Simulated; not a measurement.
A run of the program is set up as follows.

File input.yaml:

```yaml
crystal:
  lattice:
    - [3.8417188846, 0.0, 0.0]
    - [-1.9208594423, 3.3270261483, 0.0]
    - [0.0, 0.0, 6.33293273]
  atoms:
    - { symbol: Ga, position: [0.3333333333, 0.6666666667, 5.449e-05] }
    - { symbol: Ga, position: [0.6666666667, 0.3333333333, 0.50005449] }
    - { symbol: P, position: [0.3333333333, 0.6666666667, 0.37394551] }
    - { symbol: P, position: [0.6666666667, 0.3333333333, 0.87394551] }
hamiltonian:
  xc: { exchange: pbesol, correlation: pbesol, exx: { coeff: 0.25 } }
  pseudopotentials: { kind: paw }
kpoints:
  mp_grid: { grid: [4, 4, 2] }
  band_path:
    path:
      - [[0.0, 0.0, 0.0], [0.5, 0.0, 0.0], [0.3333333333, 0.3333333333, 0.0], [0.0, 0.0, 0.0], [0.0, 0.0, 0.5], [0.5, 0.0, 0.5], [0.3333333333, 0.3333333333, 0.5], [0.0, 0.0, 0.5]]
      - [[0.5, 0.0, 0.5], [0.5, 0.0, 0.0]]
      - [[0.3333333333, 0.3333333333, 0.0], [0.3333333333, 0.3333333333, 0.5]]
    npoints: 4
scf:
  occupations: { method: fermi_dirac, width: 0.05 }
  n_extra_bands: 10
output:
  forces: true
  stress: true
  eigenvalues: true
  fatbands: false
```

Potentials or basis: built-in PAW.

The run is started by

```console
$ dft run input.yaml --threads 2 --pin off --max-ram 5632MiB --backend cpu --events-out ev --progress --plain --runs-dir out
```

(1) Predict the pressure.

(2) Estimate the band gap along the path.

(3) Predict the band gap on the k mesh.

(4) What does it give for the largest force?

Answers

(1) -1.4 GPa.

(2) 2.79 eV, indirect (least direct gap 2.80 eV).

(3) 2.80 eV, direct.

(4) 0.007 eV/Å.

Caveat: the k mesh is coarse (spacing up to 0.50 Å⁻¹), so the values aren't converged, least of all with exact exchange; the PAW data sets come from PBE, with cores solved anew for the run's functional, which leaves a small shift of forces and pressure; the thresholds are loose for stress.

Cost: the PBEsol0 band structure behind this (4 atoms in its input) took 6.1 min of wall time on 2 threads of Intel Xeon at 2.5 GHz (Skylake/Cascade Lake), with a peak memory of 0.82 GiB. The host was shared, so the time is rough. The program was a development build.
